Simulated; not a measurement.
# InP: the cost of one run

Method: DFT r2SCAN, scalar-relativistic, plane waves, PAW.

The COD entry's cell or inner coordinates are ideal or old and differ from later refinements, so a difference from it is no clean test against experiment.

## (1) Starting point

The structure is cubic, space group F-43m (No. 216). Conventional cell: a = 5.861 Å, b = 5.861 Å, c = 5.861 Å, α = 90.00°, β = 90.00°, γ = 90.00°. In (site symmetry -43m) has 4 P at 2.54 Å as nearest neighbours. P (site symmetry -43m) has 4 In at 2.54 Å as nearest neighbours.

Structure file:

```cif
data_structure
_symmetry_space_group_name_H-M 'F-43m'
_symmetry_Int_Tables_number 216
_cell_length_a 5.8610
_cell_length_b 5.8610
_cell_length_c 5.8610
_cell_angle_alpha 90.000
_cell_angle_beta 90.000
_cell_angle_gamma 90.000
_cell_volume 201.33
loop_
_atom_site_label
_atom_site_type_symbol
_atom_site_symmetry_multiplicity
_atom_site_Wyckoff_symbol
_atom_site_fract_x
_atom_site_fract_y
_atom_site_fract_z
_atom_site_occupancy
In1 In 4 a 0.00000 0.00000 0.00000 1
P1 P 4 c 0.25000 0.25000 0.25000 1
```

The cell is taken as given, not relaxed at this level.

## (2) Zero of energy

Reference values: F = -6371.7319 eV; pressure 1.68 GPa; largest force 0.000 eV/Å; gap on the mesh 1.16 eV. It was computed beforehand with the settings of the runs below.

## (3) The scan: one atom moved over a plane

Atom 1 (In) is moved by p along (0.000, 1.000, 0.000) and q along (0.000, 0.000, 1.000) (Å), all else fixed; its images in the other cells move with it. Points alike by symmetry are run once.

## (4) Point p = -0.600, q = -0.600

input.yaml

```yaml
crystal:
  lattice:
    - [0.0, 2.9305, 2.9305]
    - [2.9305, 0.0, 2.9305]
    - [2.9305, 2.9305, 0.0]
  atoms:
    - { symbol: In, position: [-0.2047432179, 0.0, 0.0] }
    - { symbol: P, position: [0.75, 0.75, 0.75] }
basis:
  ecutwfc: 500
kpoints:
  mp_grid: { grid: [8, 8, 8] }
hamiltonian:
  xc: r2scan
scf:
  occupations: { method: gaussian, width: 0.2 }
output:
  forces: true
  stress: true
  eigenvalues: true
```

The run is started by

```console
> dft run input.yaml --threads 1 --pin off --max-ram 2560MiB --backend cpu --events-out ev --progress --plain --runs-dir out
```

Q: Estimate wall time and peak memory on 1 thread of AMD EPYC 9R45 (Zen 5), shared host.

About 8.1 s, with a peak of 0.65 GiB.
